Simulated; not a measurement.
Runs of the program on Be. It takes space group P6_3/mmc (No. 194, hexagonal). The conventional cell has a = 2.285 Å, b = 2.285 Å, c = 3.584 Å, α = 90.00°, β = 90.00°, γ = 120.00°. Around Be (site symmetry -6m2) lie 12 Be at 2.23 to 2.29 Å.

```csv
level,cutoff (eV),pressure (GPa)
LDA,141,(a)
PBEsol,140,-3.9
PBE,140,-2.8
r2SCAN,140,-2.8
```

Alike in all rows: task band structure; potentials or basis all-electron LAPW, scalar-relativistic; no spin polarisation; cell as given; k mesh 13 × 13 × 8; smearing fermi-dirac 0.05 eV; basis error allowed 0.001 eV/atom.

Question: Estimate the missing entries.

Answer: (a) -8.3.

Cost: 4 timed runs behind this (inputs of 2 atoms) needed 1.9 to 2.5 s of wall time each, on one thread of Arm Neoverse V2. The hosts were shared, so the times are rough. The program was a development build.
